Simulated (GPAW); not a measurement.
Crystal: SnS.

```
Sn S
1.0
     0.00000    3.26514    3.26514
     3.26514    0.00000    3.26514
     3.26514    3.26514    0.00000
Sn S
1 1
Cartesian
  0.0000 0.0000 0.0000
  1.6326 1.6326 1.6326
```

Measurements of this composition are mostly on another form, of space group No. 62.

Base run:

| Quantity | Value |
| --- | --- |
| Program | GPAW 26.7.0 |
| Functional | LDA |
| Potentials or basis | the program's PAW data sets (release 1.2.1) made for this functional |
| Cutoff | 450 eV |
| Basis | pw |
| k mesh | 6 × 6 × 6 |
| Occupations | fermi-dirac, width 0.05 eV |
| Spin | no spin polarisation |

Its results: band gap on the k mesh 0.20 eV, indirect (least direct gap 0.64 eV).

Task: The run is repeated on the same cell with these changes: functional from LDA to RPBE; occupations from fermi-dirac, width 0.05 eV to fermi-dirac, width 0.001 eV. What comes out?

Result: Band gap on the k mesh 0.43 eV, indirect (least direct gap 0.83 eV).

Caveats: spin-orbit coupling is left out, which moves the levels of the heavy elements; the gap is small at this level, which inflates the dielectric constant (some runs); the long-wavelength limit can be off by a per cent or two (some runs).

A k mesh can miss the band edges.

Cost: of two timed runs behind this (inputs of 2 atoms), the shorter took 7.3 s of wall time and the longer 8.1 min, on one thread of Intel Xeon Platinum 8488C (Sapphire Rapids) or Intel Xeon at 2.5 GHz (Skylake/Cascade Lake). Among them: LDA single point, 7.3 s. The hosts were shared with other jobs.
